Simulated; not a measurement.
The system is CuAsS (Lautite).

```
As Cu S
1.0
    11.35000    0.00000    0.00000
     0.00000    5.45600    0.00000
     0.00000    0.00000    3.74900
As Cu S
4 4 4
Direct
  0.98668 0.35234 0.21867
  0.01332 0.64766 0.71867
  0.51332 0.85234 0.71867
  0.48668 0.14766 0.21867
  0.82617 0.06177 0.22992
  0.17383 0.93823 0.72992
  0.67383 0.56177 0.72992
  0.32617 0.43823 0.22992
  0.66668 0.32097 0.21283
  0.33332 0.67903 0.71283
  0.83332 0.82097 0.71283
  0.16668 0.17903 0.21283
```

| Item | Value |
| --- | --- |
| Program | unnamed code |
| Task | single point |
| Functional | PBE |
| Potentials or basis | built-in PAW |
| Cutoff | 420 eV (not typed: the program's choice for these potentials) |
| k mesh | 3 × 5 × 7 |
| Occupations | fermi-dirac, width 0.05 eV |
| Spin | no spin polarisation |

On this cell: pressure 2.6 GPa; largest force 0.560 eV/Å; band gap on the k mesh none (metal or under the smearing width).

The same run follows on a disturbed copy (atoms moved at random, drawn with an rms of 0.05 Å):

```xyz
12
Lattice="11.3500 0.0000 0.0000 0.0000 5.4560 0.0000 0.0000 0.0000 3.7490" Properties=species:S:1:pos:R:3 pbc="T T T"
As   11.2106    1.9323    0.8290
As    0.1018    3.5359    2.6944
As    5.8171    4.6898    2.7182
As    5.5528    0.8687    0.8292
Cu    9.3359    0.3391    0.8462
Cu    1.9932    5.1176    2.7159
Cu    7.7014    3.0468    2.7640
Cu    3.6873    2.3558    0.8654
S     7.5961    1.7421    0.8244
S     3.7707    3.7031    2.7109
S     9.4905    4.4404    2.6116
S     1.9021    0.9441    0.8456
```

Q: What does the disturbed cell give?

A: The energy (extrapolated to zero smearing) moves by +11.3 meV/atom; pressure 3.1 GPa; largest force 1.691 eV/Å; band gap on the k mesh none (metal or under the smearing width).

Forces on the atoms (eV/Å):
```
As  -0.504 -0.695 -0.006
As   1.686  0.137  0.020
As   0.430 -0.513 -0.085
As  -0.768 -0.080  0.083
Cu   0.305  0.018 -0.397
Cu  -0.132 -0.144  0.020
Cu  -0.199  0.180 -0.285
Cu   0.014  0.123 -0.111
S    0.497  0.385  0.240
S   -0.181 -0.109  0.112
S   -1.373  0.643  0.491
S    0.226  0.055 -0.080
```

Stress tensor (GPa, compression positive):
```
 4.01 -0.55 -0.04
-0.55  2.42 -0.47
-0.04 -0.47  2.97
```

Caveats: the run has no spin polarisation.

Time and hardware: of two timed runs behind this (PBE single point; inputs of 12 atoms), the shorter needed 17 s of wall time and the longer 40 s, on 4 threads of Arm Neoverse V1. Launch command: `dft run input.yaml --threads 4 --pin off --max-ram 11264MiB --backend cpu --events-out ev --progress --plain --runs-dir out`. The hosts were shared, and the program was a development build.
